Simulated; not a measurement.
## WS₂ with Re: from mixing energies to a miscibility estimate

The calculation used DFT PBEsol, scalar-relativistic, plane waves, PAW. Run with 420 eV cutoff, 8×8×6 k-mesh, Gaussian smearing of 0.10 eV, no spin polarisation.

The relaxed crystal:

```xyz
9
Lattice="0.0000 -5.4512 0.0000 4.7209 -2.7256 0.0000 0.0000 -1.8171 6.3850" Properties=species:S:1:pos:R:3 pbc="T T T"
W     3.1473   -5.4512    0.0129
W     1.5736   -2.7256    0.0129
W     4.7209   -8.1769    0.0129
S     3.1473   -3.6342    1.5799
S     1.5736   -6.3598    1.5799
S     4.7209   -6.3598    1.5799
S     3.1473   -5.4512    4.8312
S     1.5736   -2.7256    4.8312
S     0.0000   -5.4512    4.8312
```

Re takes some of the 3 W sites (atoms counted from 1 above); cell and atoms relax within the symmetry of each ordered start. Mixing energies are taken at zero smearing, per mixed site, over the two end members in this structure (R3m (160); 18.26 and 17.08 Å³/atom), which needn't be the usual structure of either.

A cell with an odd number of electrons and no spin polarisation is a metal by construction and may be lower with spin. Spin–orbit coupling is left out, which can shift energies with elements as heavy as these.

The lowest cell of each fraction:

| x(Re) | sites with Re | ΔH (meV/site) |
| --- | --- | --- |
| 0.333 | 1 | 10.1 |
| 0.667 | 1 2 | -17.5 |

Task: Read these as a regular solution, ΔH = Ω x(1 − x). What Ω does each fraction give, and does one Ω describe them?

Result:
```csv
x(Re),x(1 − x),Ω (meV),ideal entropy (k_B/site)
0.333,0.2222,46,0.637
0.667,0.2222,-79,0.637
```

A least-squares fit gives Ω = -17 meV. The values spread by 125 meV, so the parabola is a rough summary: ordered cells differ in their arrangement as well as their fraction, and the curve can be lopsided.

Task: What does that say about mixing at finite temperature?

Result: The sign of ΔH changes with the fraction, so neither plain separation nor plain ordering describes the system; the cells with ΔH < 0 are candidates for ordered compounds within this structure. The estimate takes small ordered cells for a random alloy and leaves out vibrations, short-range order, melting and other structures, so it gives a scale, not a phase diagram.

Cost: 4 runs of about 11 core-minutes in all, on Intel Xeon Platinum 8488C (Sapphire Rapids) (shared hosts).